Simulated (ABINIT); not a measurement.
BiSe, 4 atoms in the cell. The cell holds a slab with vacuum, 4 atoms: a = 4.213 Å, b = 4.213 Å, c = 12.905 Å, α = 99.36°, β = 99.36°, γ = 89.80°. 

| Property | Result |
| --- | --- |
| Program | ABINIT 10.8.3 (patched build) |
| Task | single point |
| Functional | PBE |
| Potentials or basis | JTH PAW PBE v2.0 |
| Cutoff | 599 eV |
| k mesh | 7 × 7 × 3 |
| Occupations | fermi-dirac, width 0.05 eV |
| Spin | no spin polarisation |
| Fine-grid cutoff | 1197.3 eV |

Potentials or basis: JTH PAW PBE v2.0.

Command:

```bash
$ abinit run.abi > log 2>&1
```

Hardware: 1 thread of Arm Neoverse V2, with other jobs on the host.

**Question.** How long does it take, and how much memory?

**Answer.** It took 8 min on 1 thread of Arm Neoverse V2, on a shared host, peak memory 0.42 GiB. Counts: scf iterations 21, mpi ranks 1, k points 44, bands 26, plane waves 7435.
